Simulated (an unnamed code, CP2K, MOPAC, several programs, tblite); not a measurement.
# What each method gives for CaSnO3 (Pm-3m)

A 5-atom cell of CaSnO3 started from a crystallographic database, relaxed with r2SCAN in the unnamed code, was computed with several methods. Space group Pm-3m (No. 221), cubic; a = 4.278 Å in the conventional setting, 15.65 Å³ an atom. Ca is surrounded by 6 O at 2.14 Å; Sn is surrounded by 12 O at 3.02 Å; O is surrounded by 2 Ca at 2.14 Å and 4 Sn at 3.02 Å. Spin-unpolarised throughout; all numbers are computed.

```cif
data_structure
_symmetry_space_group_name_H-M 'Pm-3m'
_symmetry_Int_Tables_number 221
_cell_length_a 4.2775
_cell_length_b 4.2775
_cell_length_c 4.2775
_cell_angle_alpha 90.000
_cell_angle_beta 90.000
_cell_angle_gamma 90.000
_cell_volume 78.27
loop_
_atom_site_label
_atom_site_type_symbol
_atom_site_symmetry_multiplicity
_atom_site_Wyckoff_symbol
_atom_site_fract_x
_atom_site_fract_y
_atom_site_fract_z
_atom_site_occupancy
Ca1 Ca 1 b 0.50000 0.50000 0.50000 1
Sn1 Sn 1 a 0.00000 0.00000 0.00000 1
O1 O 3 c 0.00000 0.50000 0.50000 1
```

Gaps and times are for a single point on this cell; volume and bulk modulus come from each method's own relaxation or energy curve at fixed shape. Times are rough, from shared hosts (Arm Neoverse V2), and each method has its own mesh and cell size. The energy curve of PM7 (MOPAC) is jagged, so its SCF state, and with it the gap, is in doubt. PM6 (MOPAC), PM7 (MOPAC), GFN1-xTB (tblite) treat a cluster of cells at its zone centre, which samples few k points: where these miss a band edge, the gap comes out too large for that reason alone. Gaps from k meshes are read at a limited set of points (mesh, symmetry points, PBE's band edges), so each method's own least gap may be somewhat smaller. xTB and the PM methods were fitted mostly to molecules, and can miss a solid's gap by electronvolts. Minimal bases can be far off for gaps. d marks a direct gap, i an indirect one (no mark: not told apart), a dash a value that wasn't computed or didn't pass its checks.

```
                          method              kind      gap (eV)  own volume (Å³/atom)  bulk modulus (GPa)  atoms computed  processor time
light PBE (260 eV, its own mesh)  light plane-wave  overlap 0.52                     –                   –               5          0.96 s
                     PM7 (MOPAC)    semi-empirical          2.36                     –                   –              40
               GFN1-xTB (tblite)     tight binding             0                     –                   –              40
                             PBE         semilocal  overlap 0.45                 16.27                  60               5           3.2 s
                     PM6 (MOPAC)    semi-empirical          3.11                     –                   –              40
                          r2SCAN         semilocal  overlap 0.47                 15.65                   –               5           7.8 s
                  PBE/SZV (CP2K)       small basis  overlap 0.38                     –                   –               5
                 PBE/DZVP (CP2K)       small basis  overlap 0.44                     –                   –               5
```

Runs without a result: GFN2-xTB (tblite) (single point).

With PBE and r2SCAN the bands overlap or touch, or nearly. Semilocal functionals can close a real gap, so this doesn't show a metal; small gaps of other methods may in turn close between the points read or with spin-orbit coupling, and the solid may be a semimetal.

Spin-orbit coupling is left out.
